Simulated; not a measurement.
## SCF questions for NiS

NiS is taken in the coordinates of a database entry, unrelaxed (space group R3m), 6 atoms in the cell. Forces or pressure are large there, so the entry is far from the computed equilibrium and may be faulty or of a sample under other conditions, or the chosen U doesn't suit it. Source: COD entry 1538656, which need not be the ambient phase.

```
CELL_PARAMETERS angstrom
4.79909 2.77076 1.04939
-4.79909 2.77076 1.04939
0.00000 -5.54152 1.04939
ATOMIC_POSITIONS crystal
S 0.71400 0.71400 0.36100
S 0.36100 0.71400 0.71400
S 0.71400 0.36100 0.71400
Ni 0.00000 0.00000 0.26400
Ni 0.26400 0.00000 0.00000
Ni 0.00000 0.26400 0.00000
```

Atoms are numbered from 1 in the order listed.

Computed with DFT, r2SCAN+U, PAW, plane waves, scalar-relativistic.

```json
{
  "Hubbard term (Dudarev form)": "U − J = 3.5 eV on Ni d, on Löwdin-orthonormalised all-electron atomic orbitals",
  "Plane-wave cutoff": "500 eV",
  "k-point mesh": "5×5×5 (Γ-centred)",
  "Occupations": "Fermi–Dirac smearing, 0.05 eV",
  "Valence electrons": "72",
  "Spin": "collinear, starting moments Ni4 2.00, Ni5 2.00, Ni6 2.00 μB"
}
```

The total moment includes the space between the atomic spheres.

The starting density is a sum of atomic densities. β is the mixing step of the charge; the magnetisation has a step of its own, which the program sets unless it is named.

A static U favours moments and orbital order; the result depends on U and need not be the measured state. Only one magnetic start was run, with no search, so the state need not be the lowest.

Default run: converged in 20 iterations, ferromagnetic, site moments Ni4 1.27, Ni5 1.27, Ni6 1.27 μB, total 4.00 μB per cell, no gap on the k-mesh. The search for lower states is off, and runs that name a mixer don't switch to direct minimisation.

**Question.** What happens with direct minimisation (limit 150 iterations)?

**Answer.** Converged in 21 iterations: the same free energy.

**Question.** Outcome with Fermi–Dirac width 0.001 eV, no switch to direct minimisation (limit 40 iterations)?

**Answer.** Converged in 19 iterations: free energy shifted by +1.1 meV/atom, zero-width estimate shifted by +0.1 meV/atom, forces change by up to 0.014 eV/Å.

**Question.** What happens with one k-point (Gamma), no switch to direct minimisation (limit 40 iterations)?

**Answer.** Not converged after 40 iterations. The residual first falls (from 2.5e+01 eV) and then wanders between 2e-05 and 1e-03 eV without settling.

**Question.** What happens with cold smearing, width 0.15 eV (limit 40 iterations)?

**Answer.** Converged in 20 iterations: free energy shifted by +0.8 meV/atom, zero-width estimate shifted by -0.4 meV/atom, forces change by up to 0.010 eV/Å.

**Question.** Change to Anderson, β 0.5, backtracking line search (limit 40 iterations). Does it converge, and to what?

**Answer.** Converged in 18 iterations: the same free energy.

**Question.** Rank these settings by the iterations they needed, fewest first.
A. Anderson, β 0.5, backtracking line search
B. Broyden, β 0.5, history 2, no preconditioner
C. Broyden, β 0.4, magnetisation mixing 0.1
D. default SCF settings
E. linear mixing, β 0.4, Kerker

**Answer.** A (18), D (20), C (23), B (25), E (39).

Time and hardware: 9 timed runs behind this (inputs of 6 atoms; 1 unconverged or failed) lasted 51 s to 3.5 min of wall time each (median 77 s), on 2 threads (processor not recorded). Launch command: `dft run input.yaml --threads 2 --pin off --max-ram 5120MiB --backend cpu --events-out ev --progress --plain --runs-dir out`. The program was a development build.
